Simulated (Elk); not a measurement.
GaAs:

```
As Ga
1.0
     0.00000    2.82685    2.82685
     2.82685    0.00000    2.82685
     2.82685    2.82685    0.00000
As Ga
1 1
Direct
  0.75000 0.75000 0.75000
  0.00000 0.00000 0.00000
```

Base run:

| Item | Value |
| --- | --- |
| Program | Elk 11.2.3 (patched build) |
| Functional | LDA |
| Potentials or basis | APW+lo |
| rgkmax | 8 |
| k mesh | 8 × 8 × 8 |
| Occupations | fermi-dirac, width 0.05 eV |
| Spin | spin-orbit coupling, no magnetisation |

Its results: band gap on the k mesh 0.17 eV, direct.

The run is repeated on the same cell with these changes: functional from LDA to PBEsol. What comes out?

Band gap on the k mesh 0.33 eV, direct.

Caveats: spin-orbit coupling enters by a second variation, which tends to give splittings of heavy p shells too low and no reliable volumes.

Not every run made on this cell is shown here.

Cost: of two timed runs behind this (inputs of 2 atoms), the shorter needed 90 s of wall time and the longer 1.9 min, on 4 threads of Arm Neoverse V1 or Arm Neoverse V2. The hosts were shared with other jobs, which can slow a run.
